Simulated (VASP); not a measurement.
Crystal: SrNbO3.

```xyz
5
Lattice="4.0697 0.0000 0.0000 0.0000 4.0697 0.0000 0.0000 0.0000 4.0697" Properties=species:S:1:pos:R:3 pbc="T T T"
Nb    0.0000    0.0000    0.0000
Sr    2.0348    2.0348    2.0348
O     2.0348    0.0000    0.0000
O     0.0000    0.0000    2.0348
O     0.0000    2.0348    0.0000
```

The cell comes from a database or a generator and needn't be the stable form of this composition.

```yaml
Program: VASP 6.6.1
Task: single point
Functional: PBEsol
Potentials_or_basis: VASP PAW PBE potentials, release 64 (Nb_sv, Sr_sv, O)
Cutoff: 520 eV
k_mesh: 7 × 7 × 7
Occupations: fermi-dirac, width 0.05 eV
Spin: no spin polarisation
```

On this cell: pressure -6.8 GPa; largest force zero by symmetry; band gap on the k mesh none (metal or under the smearing width).

The same run follows on a disturbed copy (atoms moved at random, drawn with an rms of 0.05 Å):

```
Nb Sr O
1.0
     4.06969    0.00000    0.00000
     0.00000    4.06969    0.00000
     0.00000    0.00000    4.06969
Nb Sr O
1 1 3
Cartesian
  0.0035 -0.0381 0.0264
  2.0381 2.0963 2.0152
  2.0736 -0.0612 0.0183
  -0.0234 -0.0088 2.0484
  -0.0665 2.0376 -0.0461
```

**Question.** What does the disturbed cell give?

**Answer.** The energy (extrapolated to zero smearing) moves by +15.3 meV/atom; pressure -6.3 GPa; largest force 0.894 eV/Å; band gap on the k mesh none (metal or under the smearing width).

Forces on the atoms (eV/Å):
```
Nb  -0.032  0.638 -0.542
Sr   0.088 -0.126  0.121
O   -0.874  0.172  0.081
O    0.302 -0.096 -0.060
O    0.516 -0.588  0.400
```

Stress tensor (GPa, compression positive):
```
-6.29 -0.07 -0.02
-0.07 -6.14 -0.06
-0.02 -0.06 -6.49
```

Caveats: the PAW data sets were made with another functional, which shifts forces and pressure a little; an odd number of electrons without spin polarisation forces a metal; a magnetic or distorted state may lie lower.

Run times: of two timed runs behind this (PBEsol single point; inputs of 5 atoms), the shorter took 39 s of wall time and the longer 4.2 min, on 2 MPI ranks of Intel Xeon Platinum 8375C (Ice Lake). Launch command: `mpirun -np 2 vasp_std > vasp.out`. The hosts were shared with other jobs, which can slow a run.
